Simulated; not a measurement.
Energy, volume and coordination in Ga2O3

The calculation used an electronic-structure code, DFT PBE, scalar-relativistic, plane waves, PAW. All cells share a 420 eV cutoff and Γ-centred k meshes spaced at most about 0.3 Å⁻¹ (2π included). No spin polarisation.

Temperature and zero-point effects are left out. Rows are sorted by volume; energies count from the lowest form computed. Coordination counts O atoms around Ga (those within 1.25 times the shortest such distance or 1.15 times the sum of covalent radii; a plus sign parts nearer from farther groups; a slash parts the counts of unlike sites). The table shows 6 of 13 forms computed.

| row | form | source | atoms | coordination | V (Å³/atom) | gap on mesh (eV) | ΔE (meV/atom) |
| --- | --- | --- | --- | --- | --- | --- | --- |
| 1 | corundum type, R-3c | COD | 10 | Ga 6 | 10.1 | 2.40 | ? |
| 2 | R32 | invented | 5 | Ga 6 | 10.4 | 0.65 | 323 |
| 3 | Immm | invented | 5 | Ga 6 | 10.7 | 2.08 | 124 |
| 4 | C2/m | Materials Project, matches COD | 10 | Ga 4/6 | 11.0 | 2.01 | 0 |
| 5 | P-6m2 | invented | 5 | Ga 1+3 | 15.3 | 0.71 | 208 |
| 6 | R-3m | invented | 5 | Ga 3 | 26.3 | 2.01 | 550 |

The cell of row 1:

```
Ga O
1.0
     2.52872    1.45996    4.54103
    -2.52872    1.45996    4.54103
     0.00000   -2.91992    4.54103
Ga O
4 6
Direct
  0.35587 0.35587 0.35587
  0.14413 0.14413 0.14413
  0.64413 0.64413 0.64413
  0.85587 0.85587 0.85587
  0.55317 0.94683 0.25000
  0.25000 0.55317 0.94683
  0.94683 0.25000 0.55317
  0.44683 0.05317 0.75000
  0.75000 0.44683 0.05317
  0.05317 0.75000 0.44683
```

Question: How far above the lowest form does the open row lie?

Answer: 30 meV/atom, which puts it above row 4 and below row 3. Counting O atoms around Ga, row 1 has Ga 6 and the lowest form (row 4) has Ga 4/6. Shaken at random and relaxed again, this cell came back.

The lowest form is a structure that the Crystallography Open Database (COD) lists.

No dispersion correction is applied, so the spacing and binding between layers, chains or molecules are poorly described (P-6m2, R-3m), and this can change margins and order among such cells. Kohn–Sham gaps at this level usually fall short of measured ones. Cells without such a test can be saddle points. Some candidate types were left out of the draw beforehand, so a known form may be missing.

The monoclinic form with mixed tetrahedral and octahedral gallium is lowest, as expected for β-Ga2O3, and the corundum type lies only 30 meV/atom above it. Trivalent gallium is small and has a filled d shell, so it has no ligand-field preference for octahedra, and covalent Ga–O bonding makes tetrahedral sites competitive. The corundum form packs more tightly, so pressure should favour it, in line with its known role as the denser polymorph.

Coordination alone doesn't set the energy: R32 and Immm also have six-coordinate gallium, yet lie well above corundum, and R32 even lies above the more open P-6m2. Distorted polyhedra or unfavourable oxygen environments are the probable reason. The high energy of three-coordinate R-3m fits the loss of Ga–O bonding and Madelung energy. The gap follows neither volume nor stability, though its larger value in corundum than in the monoclinic form agrees with experiment. The return of the corundum cell after shaking supports a local minimum, but says nothing about the barrier to the monoclinic form.
